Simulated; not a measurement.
Set up this calculation, as the native input.

```yaml
Task: elastic constants
Functional: LDA
Potentials_or_basis: built-in PAW
Cutoff: "420 eV (not typed: the program's choice for these potentials)"
k_mesh: 6 × 6 × 6
Occupations: fermi-dirac, width 0.05 eV
Spin: no spin polarisation
Atoms_under_strain: relaxed
```

The system is GeSe.

```xyz
2
Lattice="0.0000 2.8085 2.8085 2.8085 0.0000 2.8085 2.8085 2.8085 0.0000" Properties=species:S:1:pos:R:3 pbc="T T T"
Se    2.8085    2.8085    2.8085
Ge    0.0000    0.0000    0.0000
```

Measurements of this composition are mostly on another form, of space group No. 62.

The input as run:

input.yaml

```yaml
crystal:
  lattice:
    - [0.0, 2.8084536552, 2.8084536552]
    - [2.8084536552, 0.0, 2.8084536552]
    - [2.8084536552, 2.8084536552, 0.0]
  atoms:
    - { symbol: Se, position: [0.5, 0.5, 0.5] }
    - { symbol: Ge, position: [0.0, 0.0, 0.0] }
hamiltonian:
  xc: lda
  pseudopotentials: { kind: paw }
kpoints:
  mp_grid: { grid: [6, 6, 6] }
scf:
  occupations: { method: fermi_dirac, width: 0.05 }
output:
  forces: true
  stress: true
elastic:
  mode: relaxed_ion
  stencil: two_point
```

Potentials or basis: built-in PAW.

Command:

```console
$ dft run input.yaml --threads 2 --pin off --max-ram 5632MiB --backend cpu --events-out ev --progress --plain --runs-dir out
```

Results of the run:

The pressure is -3.6 GPa, the band gap on the k mesh is 0.16 eV, direct and the elastic constants C11, C12, C44 are 148, 9, 22 GPa. The voigt bulk modulus is 55 GPa.

Caveat: the cell is more than 3 GPa from zero pressure, which shifts response properties; the PAW data sets come from PBE, with cores solved anew for the run's functional, which leaves a small shift of forces and pressure.

Wall time 3.3 s on 2 threads of Intel(R) Xeon(R) Platinum 8488C (Sapphire Rapids) (shared host), peak memory 0.42 GiB.
